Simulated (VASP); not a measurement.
CsMg3: changing the functional

The cell as given:

```cif
data_structure
_symmetry_space_group_name_H-M 'Pmm2'
_symmetry_Int_Tables_number 25
_cell_length_a 3.7526
_cell_length_b 4.9008
_cell_length_c 8.4345
_cell_angle_alpha 90.000
_cell_angle_beta 90.000
_cell_angle_gamma 90.000
_cell_volume 155.12
loop_
_atom_site_label
_atom_site_type_symbol
_atom_site_symmetry_multiplicity
_atom_site_Wyckoff_symbol
_atom_site_fract_x
_atom_site_fract_y
_atom_site_fract_z
_atom_site_occupancy
Cs1 Cs 1 c 0.50000 0.00000 0.13759 1
Mg1 Mg 1 d 0.50000 0.50000 0.74904 1
Mg2 Mg 1 b 0.00000 0.50000 0.44918 1
Mg3 Mg 1 a 0.00000 0.00000 0.66419 1
```

The cell comes from a database or a generator and needn't be the stable form of this composition.

Kept alike: task relaxation of cell and atoms; k mesh 5 × 5 × 3; occupations fermi-dirac, width 0.05 eV; no spin polarisation. Program: VASP, PAW files Cs_sv, Mg, 600 eV. The mesh is that of the run's cell of 4 atoms. No spin-orbit coupling.

| functional | volume (Å³/atom) | first edge of the run's cell (Å) | third edge of the run's cell (Å) |
| --- | --- | --- | --- |
| AM05 | 36.455 | 3.576 | 8.007 |
| BLYP | 42.077 | 3.832 | 8.493 |
| LDA | 33.618 | 3.498 | 7.657 |
| PBE | 37.894 | 3.642 | 8.140 |
| PBEsol | 35.961 | 3.572 | 7.919 |
| PW91 | 37.966 | 3.655 | 8.134 |
| RPBE | 40.586 | 3.709 | 8.550 |
| SCAN | 37.721 | 3.576 | 8.450 |
| optB88-vdW | 37.324 | 3.653 | 8.023 |
| r2SCAN | 37.858 | 3.572 | 8.480 |
| revPBE | 39.835 | 3.681 | 8.510 |
| vdW-DF-cx | 36.427 | 3.601 | 7.906 |

The relaxations keep at least the cell's symmetry (Pmm2). For a metal such a mesh leaves the last digits unconverged. Relaxations stop with a little pressure left, so the last digits of a volume or edge aren't settled. Potentials were made for PBE (AM05, BLYP, PBE, PBEsol, PW91, RPBE, SCAN, optB88-vdW, r2SCAN, revPBE, vdW-DF-cx); LDA (LDA).

The volume runs from 33.618 (LDA) to 42.077 Å³/atom (BLYP). From PBE: AM05 -1.439; BLYP +4.183; LDA -4.276; PBEsol -1.933; PW91 +0.072; RPBE +2.692; SCAN -0.173; optB88-vdW -0.570; r2SCAN -0.036; revPBE +1.941; vdW-DF-cx -1.467. The first edge of the run's cell runs from 3.498 (LDA) to 3.832 Å (BLYP). From PBE: AM05 -0.066; BLYP +0.190; LDA -0.144; PBEsol -0.070; PW91 +0.013; RPBE +0.067; SCAN -0.066; optB88-vdW +0.011; r2SCAN -0.070; revPBE +0.039; vdW-DF-cx -0.041. The third edge of the run's cell runs from 7.657 (LDA) to 8.550 Å (RPBE). From PBE: AM05 -0.133; BLYP +0.353; LDA -0.483; PBEsol -0.221; PW91 -0.006; RPBE +0.410; SCAN +0.310; optB88-vdW -0.117; r2SCAN +0.340; revPBE +0.370; vdW-DF-cx -0.234.

Cost: 12 timed runs behind this (inputs of 4 atoms) took 92 s to 16 min of wall time each (median 3.3 min), on one MPI rank of Intel Xeon 6975P-C (Granite Rapids). For example: revPBE cell relaxation, 92 s; LDA cell relaxation, 2 min; PW91 cell relaxation, 2.7 min; AM05 cell relaxation, 4.2 min; SCAN cell relaxation, 7.6 min; optB88-vdW cell relaxation, 16 min. Launch command: `mpirun -np 1 vasp_std > vasp.out`. Each time covers all that its run computed. The hosts were shared with other jobs.
